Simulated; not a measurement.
**Sensitivity of the gradients in Mg2SnO4 to the input**

Cell: a computed structure from the Materials Project (it need not be an observed phase).

```cif
data_Mg2SnO4
_symmetry_space_group_name_H-M 'Fd-3m:1'
_symmetry_Int_Tables_number 227
_cell_length_a 8.6799
_cell_length_b 8.6799
_cell_length_c 8.6799
_cell_angle_alpha 90.000
_cell_angle_beta 90.000
_cell_angle_gamma 90.000
loop_
_atom_site_label
_atom_site_type_symbol
_atom_site_symmetry_multiplicity
_atom_site_Wyckoff_symbol
_atom_site_fract_x
_atom_site_fract_y
_atom_site_fract_z
Mg Mg 16 d 0.3750 0.3750 0.6250
Sn Sn 8 a 0.7500 0.7500 0.2500
O O 32 e 0.6173 0.8827 0.1173
```

One atom of each set is listed; the run and its k-mesh use a cell of 14 atoms with edges of 6.14, 6.14, 6.14 Å.

Reference run. All values are calculated (DFT, PBE, plane waves and PAW, scalar-relativistic, 420 eV cutoff, Γ-centred 5×5×5 k-points, Fermi–Dirac smearing 0.02 eV), not measured.

Question: The input is changed as follows: `hamiltonian.hubbard`: not typed → {sites: [{species: O, l: p, u_eff: 40.0}]}; `scf.max_iter`: not typed → 100. What happens to V_zz (10²¹ V/m²) and η?

Answer: 

| site | V_zz reference | η reference | V_zz changed | η changed |
| --- | --- | --- | --- | --- |
| Mg | 0.13 | 0.00 | -0.96 | 0.00 |
| O | 10.10 | 0.00 | 2.48 | 0.00 |

The largest change of V_zz is on O, from 10.10 to 2.48. In per cent, |V_zz| changes by -75 on O (all sites that start above 0.5). V_zz changes sign on Mg (same axis). Sites without a gradient aren't listed. At these positions the changed run has forces up to 4.5 eV/Å, so its atoms aren't at their own equilibrium. Its pressure is -23 GPa, against 0 GPa in the reference run. SCF iterations: 6 and 9. The changed input holds an enormous U, so its numbers aren't properties of the crystal.

On the reference run: Without spin–orbit coupling (the program notes it for Sn) the gradients can shift by some per cent, and by up to a factor of two, as the program warns.

Timing: of two timed runs behind this (inputs of 14 atoms), the shorter took 5.9 s of wall time and the longer 9 s, on one thread of Intel Xeon 6975P-C (Granite Rapids). Launch command: `dft run input.yaml --threads 1 --pin off --max-ram 2560MiB --backend cpu --events-out ev --progress --plain --runs-dir out`. The hosts were shared with other jobs. The program was a development build.
